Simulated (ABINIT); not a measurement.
The system is PtS.

```
Pt S
1.0
     3.49446    0.00000    0.00000
     0.00000    3.49446    0.00000
     0.00000    0.00000    6.11629
Pt S
2 2
Direct
  0.00000 0.50000 0.00000
  0.50000 0.00000 0.50000
  0.00000 0.00000 0.25000
  0.00000 0.00000 0.75000
```

The cell comes from a database or a generator and needn't be the stable form of this composition.

```yaml
Program: ABINIT 10.8.3 (patched build)
Task: single point
Functional: PBE
Potentials_or_basis: JTH PAW PBE v2.0
Cutoff: 544 eV
k_mesh: 8 × 8 × 5
Occupations: fermi-dirac, width 0.05 eV
Spin: no spin polarisation
```

On this cell: pressure 3.6 GPa; largest force under 0.003 eV/Å; band gap on the k mesh 0.33 eV, direct.

The same run follows on a disturbed copy (atoms moved at random, drawn with an rms of 0.05 Å):

```xyz
4
Lattice="3.4945 0.0000 0.0000 0.0000 3.4945 0.0000 0.0000 0.0000 6.1163" Properties=species:S:1:pos:R:3 pbc="T T T"
Pt    0.1123    1.7994    0.0213
Pt    1.7274    0.0286    3.0617
S     0.0041   -0.0568    1.5447
S    -0.0660   -0.0155    4.6004
```

Q: What does the disturbed cell give?

A: The energy moves by +51.3 meV/atom; pressure 4.1 GPa; largest force 2.203 eV/Å; band gap on the k mesh 0.32 eV, direct.

Forces in eV/Å, atoms in the order of the input:
```
Pt  -0.958 -1.962 -0.291
Pt  -0.589 -0.663  0.175
S    0.345  1.578  0.103
S    1.202  1.047  0.013
```

Stress tensor (GPa, compression positive):
```
 3.45 -0.49  2.45
-0.49  4.00  1.60
 2.45  1.60  4.90
```

Caveats: spin-orbit coupling is left out, which moves the levels of the heavy elements; an odd mesh through Γ misses points on the zone boundary, where band edges often lie; the atomic spheres overlap.

Cost: of two timed runs behind this (PBE single point; inputs of 4 atoms), the shorter took 1.8 min of wall time and the longer 6.2 min, on one thread of Arm Neoverse V1. Launch command: `abinit run.abi > log 2>&1`. The hosts were shared with other jobs.
